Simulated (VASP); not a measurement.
AgI: equation of state with PBE

AgI:

```
I Ag
1.0
     0.00000    3.08450    3.08450
     3.08450    0.00000    3.08450
     3.08450    3.08450    0.00000
I Ag
1 1
Direct
  0.50000 0.50000 0.50000
  0.00000 0.00000 0.00000
```

Measurements of this composition are mostly on another form, of space group No. 229.

```
Program                : VASP 6.6.1
Task                   : equation of state
Functional             : PBE
Potentials or basis    : VASP PAW PBE potentials, release 64 (I, Ag)
Cutoff                 : 520 eV
k mesh                 : 8 × 8 × 8
Occupations            : fermi-dirac, width 0.05 eV
Spin                   : no spin polarisation
Further INCAR settings : ALGO = Normal; EDIFF = 1e-07; NBANDS = 16
```

```
Equilibrium volume                      : 29.17 Å³/atom
Bulk modulus                            : 35 GPa
Pressure derivative of the bulk modulus : 5.4
```

Energy against volume, from the lowest point:
```
volume (Å³/atom)  energy (meV/atom)
          27.586              10.41
          28.173               3.89
          28.759               0.54
          29.346               0.00
          29.933               1.91
          30.520               5.99
          31.107              11.95
```

All runs of the series together: 4.3 min on 1 thread of Intel(R) Xeon(R) Platinum 8375C CPU @ 2.90GHz (Ice Lake) (shared host).

Spin-orbit coupling is left out, which matters for the levels of I.
